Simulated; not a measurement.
**Na2PH3O5: do the settings matter for the field gradients?**

Cell: a Materials Project structure (computed, not necessarily an observed phase), taken as it stands.

Space group P-1 (No. 2); a = 5.6849, b = 5.7677, c = 8.0524 Å, α = 104.27°, β = 108.56°, γ = 101.69°.

| site | Wyckoff | site symmetry | x | y | z |
| --- | --- | --- | --- | --- | --- |
| Na1 | 2i | 1 | 0.4836 | 0.3341 | 0.7856 |
| Na3 | 2i | 1 | 0.2637 | 0.7226 | 0.5635 |
| H5 | 2i | 1 | 0.2502 | 0.1394 | 0.0602 |
| H7 | 2i | 1 | 0.1981 | 0.7139 | 0.8826 |
| H9 | 2i | 1 | 0.0579 | 0.4259 | 0.8447 |
| P | 2i | 1 | 0.1286 | 0.0868 | 0.2934 |
| O13 | 2i | 1 | 0.1928 | 0.2873 | 0.4792 |
| O15 | 2i | 1 | 0.8351 | 0.0120 | 0.1663 |
| O17 | 2i | 1 | 0.2200 | 0.8577 | 0.3101 |
| O19 | 2i | 1 | 0.2979 | 0.2307 | 0.1968 |
| O21 | 2i | 1 | 0.2301 | 0.5578 | 0.9027 |

One atom of each set is listed.

Reference run. Method: Kohn–Sham DFT, PBE, plane waves and PAW, scalar-relativistic, 420 eV cutoff, Γ-centred 5×4×3 k-points, Fermi–Dirac smearing 0.02 eV.

Problem. The input is changed as follows: `total_charge`: not typed → 0.5; `scf.max_iter`: not typed → 100. What happens to V_zz (10²¹ V/m²) and η?

Solution. 

| site | V_zz reference | η reference | V_zz changed | η changed |
| --- | --- | --- | --- | --- |
| Na1 | 1.10 | 0.39 | 1.05 | 0.41 |
| Na3 | -0.78 | 0.34 | -0.79 | 0.36 |
| H5 | 2.51 | 0.12 | 2.56 | 0.12 |
| H7 | 3.07 | 0.12 | 3.12 | 0.12 |
| H9 | 3.20 | 0.13 | 3.25 | 0.13 |
| P | 4.66 | 0.32 | 4.36 | 0.32 |
| O13 | 8.25 | 0.06 | 7.22 | 0.49 |
| O15 | 8.15 | 0.18 | 7.16 | 0.40 |
| O17 | 8.48 | 0.11 | 7.30 | 0.63 |
| O19 | 11.43 | 0.88 | 11.53 | 0.88 |
| O21 | -13.03 | 0.85 | -13.12 | 0.84 |

The largest change of V_zz is on O17, from 8.48 to 7.30. In per cent, |V_zz| changes by -4 to +1 on Na, +2 on H, -6 on P, -14 to +1 on O (all sites that start above 0.5). Where |V_zz| stays above 0.1, η moves most on O17, from 0.11 to 0.63. The changed cell holds a charge of +0.5 on a uniform background, so it isn't the neutral crystal. At these positions the changed run has forces up to 0.6 eV/Å, so its atoms aren't at their own equilibrium. SCF iterations: 7 and 16. The changed input holds a charge that the system can't hold, so its numbers aren't properties of the crystal.

On the reference run: The lattice is static: at room temperature water may turn and average the couplings of its hydrogen.

Of two timed runs behind this (inputs of 22 atoms), the shorter needed 38 s of wall time and the longer 48 s, on one thread of Arm Neoverse V2. Launch command: `dft run input.yaml --threads 1 --pin off --max-ram 2560MiB --backend cpu --events-out ev --progress --plain --runs-dir out`. The hosts were shared, and the program was a development build.
